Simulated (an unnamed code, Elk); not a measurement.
Files that Elk wrote for HfN, in atomic units. All numbers below come from DFT, PBE, all-electron APW+lo, Dirac cores, scalar-relativistic bands in Elk 11.2.3 with local patches.

```xyz
2
Lattice="0.0000 2.2590 2.2590 2.2590 0.0000 2.2590 2.2590 2.2590 0.0000" Properties=species:S:1:pos:R:3 pbc="T T T"
Hf    0.0000    0.0000    0.0000
N     2.2590    2.2590    2.2590
```

The cell comes from COD entry 1539063, which wasn't checked; take it as a given geometry.

Settings: a Γ-centred 9×9×9 k mesh, Fermi–Dirac smearing of 0.0136 eV, R·Kmax = 8 on the mean sphere radius, lmax = 10, no spin polarisation; the unnamed code's LAPW agrees with Elk's plain run of this crystal in finding no gap (where the two part, Elk's levels and gaps are left out).

Spin polarisation is left out, and whether a magnetic state lies lower isn't shown here.

LINENGY.OUT

```
Species : 1 (Hf), atom : 1
 APW functions :
  l = 0, energy derivative = 0 :   0.1500000000    
  l = 1, energy derivative = 0 :   0.1500000000    
  l = 2, energy derivative = 0 :   0.1500000000    
  l = 3, energy derivative = 0 :   0.1500000000    
  l = 4, energy derivative = 0 :   0.1500000000    
  l = 5, energy derivative = 0 :   0.1500000000    
  l = 6, energy derivative = 0 :   0.1500000000    
  l = 7, energy derivative = 0 :   0.1500000000    
  l = 8, energy derivative = 0 :   0.1500000000    
  l = 9, energy derivative = 0 :   0.1500000000    
  l = 10, energy derivative = 0 :   0.1500000000    
 local-orbital functions :
  l.o. = 1, l = 0, energy derivative = 0 :   0.1500000000    
  l.o. = 1, l = 0, energy derivative = 1 :   0.1500000000    
  l.o. = 2, l = 1, energy derivative = 0 :   0.1500000000    
  l.o. = 2, l = 1, energy derivative = 1 :   0.1500000000    
  l.o. = 3, l = 2, energy derivative = 0 :   0.1500000000    
  l.o. = 3, l = 2, energy derivative = 1 :   0.1500000000    
  l.o. = 4, l = 3, energy derivative = 0 :   0.1500000000    
  l.o. = 4, l = 3, energy derivative = 1 :   0.1500000000    
  l.o. = 5, l = 3, energy derivative = 0 :   0.1500000000    
  l.o. = 5, l = 3, energy derivative = 0 :   0.8563060410E-01
  l.o. = 6, l = 0, energy derivative = 0 :   0.1500000000    
  l.o. = 6, l = 0, energy derivative = 0 :   -1.754837451    
  l.o. = 7, l = 1, energy derivative = 0 :   0.1500000000    
  l.o. = 7, l = 1, energy derivative = 0 :  -0.5878142012    
  l.o. = 8, l = 3, energy derivative = 0 :   0.1500000000    
  l.o. = 8, l = 3, energy derivative = 1 :   0.1500000000    
  l.o. = 8, l = 3, energy derivative = 2 :   0.1500000000    
Species : 2 (N), atom : 1
 APW functions :
  l = 0, energy derivative = 0 :   0.1500000000    
  l = 1, energy derivative = 0 :   0.1500000000    
  l = 2, energy derivative = 0 :   0.1500000000    
  l = 3, energy derivative = 0 :   0.1500000000    
  l = 4, energy derivative = 0 :   0.1500000000    
  l = 5, energy derivative = 0 :   0.1500000000    
  l = 6, energy derivative = 0 :   0.1500000000    
  l = 7, energy derivative = 0 :   0.1500000000    
  l = 8, energy derivative = 0 :   0.1500000000    
  l = 9, energy derivative = 0 :   0.1500000000    
  l = 10, energy derivative = 0 :   0.1500000000    
 local-orbital functions :
  l.o. = 1, l = 0, energy derivative = 0 :   0.1500000000    
  l.o. = 1, l = 0, energy derivative = 1 :   0.1500000000    
  l.o. = 2, l = 1, energy derivative = 0 :   0.1500000000    
  l.o. = 2, l = 1, energy derivative = 1 :   0.1500000000    
  l.o. = 3, l = 0, energy derivative = 0 :   0.1500000000    
  l.o. = 3, l = 0, energy derivative = 0 :   0.4818393443    
  l.o. = 4, l = 1, energy derivative = 0 :   0.1500000000    
  l.o. = 4, l = 1, energy derivative = 1 :   0.1500000000    
  l.o. = 4, l = 1, energy derivative = 2 :   0.1500000000
```

EVALCORE.OUT

```
Species :    1 (Hf), atom :    1
 n =  1, l =  0, k =  1 :   -2395.431945    
 n =  2, l =  0, k =  1 :   -408.8229123    
 n =  2, l =  1, k =  1 :   -390.3882357    
 n =  2, l =  1, k =  2 :   -346.5834616    
 n =  3, l =  0, k =  1 :   -92.60914730    
 n =  3, l =  1, k =  1 :   -84.44506260    
 n =  3, l =  1, k =  2 :   -75.05690957    
 n =  3, l =  2, k =  2 :   -61.25592322    
 n =  3, l =  2, k =  3 :   -59.20861147    
 n =  4, l =  0, k =  1 :   -18.09772275    
 n =  4, l =  1, k =  1 :   -14.75387443    
 n =  4, l =  1, k =  2 :   -12.60555478    
 n =  4, l =  2, k =  2 :   -7.114650922    
 n =  4, l =  2, k =  3 :   -6.721230743    
Species :    2 (N), atom :    1
 n =  1, l =  0, k =  1 :   -13.33524805
```

(1) The reference level, the Fermi level, lies at 0.54842 Ha. How far below it, in eV, is the 2p1/2 level of the first atom?

Answers

(1) 10637.9 eV.

Wall-clock with 2 atoms in the input: unnamed code, 14 s, on one thread (processor not recorded). The unnamed code was a development build.
